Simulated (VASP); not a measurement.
# ZrTiN2 (R-3m) in VASP: reference runs, part 2 of 2

VASP 6.6.1. Earlier steps stand in the parts before.

## 4. Equation of state, PBEsol, 10.54 Å³/atom (volume scaled by 0.96)

Input file INCAR:

```
PREC = Accurate
ENCUT = 520
EDIFF = 1E-7
ISMEAR = -1
SIGMA = 0.05
LREAL = False
LASPH = True
NELM = 60
ALGO = Normal
ISIF = 2
LWAVE = False
LCHARG = False
GGA = PS
NBANDS = 25
```

Input file KPOINTS:

```
regular mesh
0
Gamma
  10 10 10
```

Input file POSCAR:

```
ZrTiN2
1.0
    1.5526404338      0.8964173724      5.0489791111
   -1.5526404338      0.8964173724      5.0489791111
    0.0000000000     -1.7928347448      5.0489791111
Zr Ti N
1 1 2
Direct
    0.5000000000      0.5000000000      0.5000000000
    0.0000000000      0.0000000000      0.0000000000
    0.2563260000      0.2563260000      0.2563260000
    0.7436740000      0.7436740000      0.7436740000
```

Command:

```
$ cat potpaw_PBE.64/Zr_sv/POTCAR potpaw_PBE.64/Ti_sv/POTCAR potpaw_PBE.64/N/POTCAR > POTCAR
$ mpirun -np 1 vasp_std > vasp.out
```

Results (log left out):

| Item | Value |
| --- | --- |
| Free energy | -42.1380 eV |
| Pressure | 0.6 GPa |
| Largest force | 0.113 eV/Å |
| Band gap on the k mesh | none (metal or under the smearing width) |

Caveat: the PAW data sets were made with another functional, which shifts forces and pressure a little.

## 5. Equation of state, PBEsol, 10.76 Å³/atom (volume scaled by 0.98)

INCAR is that of step 4.

KPOINTS is that of step 4.

Input file POSCAR:

```
ZrTiN2
1.0
    1.5633486372      0.9025997565      5.0838007571
   -1.5633486372      0.9025997565      5.0838007571
    0.0000000000     -1.8051995131      5.0838007571
Zr Ti N
1 1 2
Direct
    0.5000000000      0.5000000000      0.5000000000
    0.0000000000      0.0000000000      0.0000000000
    0.2563260000      0.2563260000      0.2563260000
    0.7436740000      0.7436740000      0.7436740000
```

Command:

```
$ cat potpaw_PBE.64/Zr_sv/POTCAR potpaw_PBE.64/Ti_sv/POTCAR potpaw_PBE.64/N/POTCAR > POTCAR
$ mpirun -np 1 vasp_std > vasp.out
```

Results (log left out):

```yaml
Free_energy: -42.1267 eV
Pressure: -5.0 GPa
Largest_force: 0.165 eV/Å
Band_gap_on_the_k_mesh: none (metal or under the smearing width)
```

Caveat: the PAW data sets were made with another functional, which shifts forces and pressure a little.

## 6. Equation of state, PBEsol, 11.20 Å³/atom (volume scaled by 1.02)

INCAR is that of step 5.

KPOINTS is that of step 5.

Input file POSCAR:

```
ZrTiN2
1.0
    1.5843356870      0.9147166353      5.1520478371
   -1.5843356870      0.9147166353      5.1520478371
    0.0000000000     -1.8294332708      5.1520478371
Zr Ti N
1 1 2
Direct
    0.5000000000      0.5000000000      0.5000000000
    0.0000000000      0.0000000000      0.0000000000
    0.2563260000      0.2563260000      0.2563260000
    0.7436740000      0.7436740000      0.7436740000
```

Potentials or basis: VASP PAW PBE potentials, release 64 (Zr_sv, Ti_sv, N).

Command:

```
$ cat potpaw_PBE.64/Zr_sv/POTCAR potpaw_PBE.64/Ti_sv/POTCAR potpaw_PBE.64/N/POTCAR > POTCAR
$ mpirun -np 1 vasp_std > vasp.out
```

It converged, with:

| Property | Result |
| --- | --- |
| Free energy | -42.0204 eV |
| Pressure | -14.4 GPa |
| Largest force | 0.255 eV/Å |
| Band gap on the k mesh | none (metal or under the smearing width) |

Caveat: the PAW data sets were made with another functional, which shifts forces and pressure a little.

## 7. Equation of state, PBEsol, 11.42 Å³/atom (volume scaled by 1.04)

INCAR is that of step 6.

KPOINTS is that of step 6.

Input file POSCAR:

```
ZrTiN2
1.0
    1.5946238693      0.9206565202      5.1855036306
   -1.5946238693      0.9206565202      5.1855036306
    0.0000000000     -1.8413130405      5.1855036306
Zr Ti N
1 1 2
Direct
    0.5000000000      0.5000000000      0.5000000000
    0.0000000000      0.0000000000      0.0000000000
    0.2563260000      0.2563260000      0.2563260000
    0.7436740000      0.7436740000      0.7436740000
```

Command:

```
$ cat potpaw_PBE.64/Zr_sv/POTCAR potpaw_PBE.64/Ti_sv/POTCAR potpaw_PBE.64/N/POTCAR > POTCAR
$ mpirun -np 1 vasp_std > vasp.out
```

It converged, with:

| Property | Result |
| --- | --- |
| Free energy | -41.9311 eV |
| Pressure | -18.4 GPa |
| Largest force | 0.295 eV/Å |
| Band gap on the k mesh | none (metal or under the smearing width) |

Caveat: the PAW data sets were made with another functional, which shifts forces and pressure a little.

## 8. Equation of state, PBEsol, 11.64 Å³/atom (volume scaled by 1.06)

INCAR is that of step 7.

KPOINTS is that of step 7.

Input file POSCAR:

```
ZrTiN2
1.0
    1.6047809831      0.9265207326      5.2185332067
   -1.6047809831      0.9265207326      5.2185332067
    0.0000000000     -1.8530414652      5.2185332067
Zr Ti N
1 1 2
Direct
    0.5000000000      0.5000000000      0.5000000000
    0.0000000000      0.0000000000      0.0000000000
    0.2563260000      0.2563260000      0.2563260000
    0.7436740000      0.7436740000      0.7436740000
```

Command:

```
$ cat potpaw_PBE.64/Zr_sv/POTCAR potpaw_PBE.64/Ti_sv/POTCAR potpaw_PBE.64/N/POTCAR > POTCAR
$ mpirun -np 1 vasp_std > vasp.out
```

It converged, with:

```yaml
Free_energy: -41.8209 eV
Pressure: -22.0 GPa
Largest_force: 0.331 eV/Å
Band_gap_on_the_k_mesh: none (metal or under the smearing width)
```

Caveat: the PAW data sets were made with another functional, which shifts forces and pressure a little.

## 9. Single point, PBEsol (atoms moved at random, drawn with an rms of 0.05 Å)

INCAR is that of step 8.

KPOINTS is that of step 8.

Input file POSCAR:

```
ZrTiN2
1.0
    1.5739121241      0.9086985885      5.1181518042
   -1.5739121241      0.9086985885      5.1181518042
    0.0000000000     -1.8173971771      5.1181518042
Zr Ti N
1 1 2
Direct
    0.4928820000      0.5181130000      0.4998700000
   -0.0055300000      0.0048750000     -0.0010890000
    0.2644980000      0.2596950000      0.2461950000
    0.7590550000      0.7519010000      0.7300800000
```

Potentials or basis: VASP PAW PBE potentials, release 64 (Zr_sv, Ti_sv, N).

Command:

```
$ cat potpaw_PBE.64/Zr_sv/POTCAR potpaw_PBE.64/Ti_sv/POTCAR potpaw_PBE.64/N/POTCAR > POTCAR
$ mpirun -np 1 vasp_std > vasp.out
```

Hardware: 1 thread of Intel Xeon 6975P-C (Granite Rapids), shared host.

Results (log left out):

```
Free energy            : -42.0534 eV
Pressure               : -9.0 GPa
Largest force          : 0.734 eV/Å
Band gap on the k mesh : none (metal or under the smearing width)
```

Forces on the atoms (eV/Å):
```
Zr   0.514  0.297 -0.432
Ti   0.228  0.263  0.332
N   -0.393 -0.204  0.155
N   -0.349 -0.356 -0.055
```

Stress tensor (GPa, compression positive):
```
-8.67  0.04  0.03
 0.04 -9.18  0.22
 0.03  0.22 -9.12
```

Levels at points of the mesh, in eV from the Fermi level:
| k point | band 15 | band 16 | band 17 | band 18 | band 19 | band 20 |
| --- | --- | --- | --- | --- | --- | --- |
| (0.00, 0.00, 0.00) | -2.30 | -2.26 | -0.49 | -0.46 | -0.42 | 0.97 |
| (0.50, 0.00, 0.00) | -4.47 | -4.18 | -0.63 | -0.14 | 1.63 | 1.82 |
| (0.00, 0.50, 0.00) | -4.44 | -4.17 | -0.61 | -0.20 | 1.62 | 1.83 |
| (0.00, 0.00, 0.50) | -4.45 | -4.15 | -0.66 | -0.11 | 1.62 | 1.83 |
| (0.50, 0.50, 0.00) | -3.46 | -3.10 | -2.85 | 1.54 | 1.75 | 2.27 |
| (0.50, 0.00, 0.50) | -3.50 | -3.07 | -2.83 | 1.54 | 1.75 | 2.28 |
| (0.00, 0.50, 0.50) | -3.35 | -3.13 | -2.92 | 1.54 | 1.75 | 2.27 |
| (0.50, 0.50, 0.50) | -4.09 | -4.06 | 0.30 | 0.33 | 0.42 | 0.88 |

Caveat: the PAW data sets were made with another functional, which shifts forces and pressure a little.

## 10. Equation of state, PBEsol

This step only gathers the single runs of the series.

What came out:

```
Equilibrium volume                        : 10.57 Å³/atom
Bulk modulus at fixed shape and positions : 279 GPa
Pressure derivative of the bulk modulus   : 4.3
```

Energy against volume, from the lowest point:
| volume (Å³/atom) | energy (meV/atom) |
| --- | --- |
| 10.321 | 5.24 |
| 10.541 | 0.00 |
| 10.760 | 2.82 |
| 10.980 | 12.88 |
| 11.200 | 29.41 |
| 11.419 | 51.74 |
| 11.639 | 79.28 |

Caveat: the cell was scaled at fixed shape and fractional positions, which overstates the stiffness of a crystal with free parameters, most of all of layers and chains; the PAW data sets were made with another functional, which shifts forces and pressure a little.

## 11. Overview

| task | cell | gap on the mesh (eV) | pressure (GPa) | largest force (eV/Å) |
| --- | --- | --- | --- | --- |
| single point | as given | none | -9.9 | 0.21 |
| single point | atoms moved at random, drawn with an rms of 0.05 Å | none | -9.0 | 0.73 |
| equation of state | as given | - | - | - |

Alike in all rows: level PBEsol; potentials or basis VASP PAW PBE potentials, release 64 (Zr_sv, Ti_sv, N); no spin polarisation; k mesh 10 × 10 × 10; cutoff (eV) 520; smearing fermi-dirac 0.05 eV.

Caveats: the PAW data sets were made with another functional, which shifts forces and pressure a little; the cell was scaled at fixed shape and fractional positions, which overstates the stiffness of a crystal with free parameters, most of all of layers and chains (some runs).

Total energies depend on the potentials used, so only differences within one code and one set of settings carry meaning.
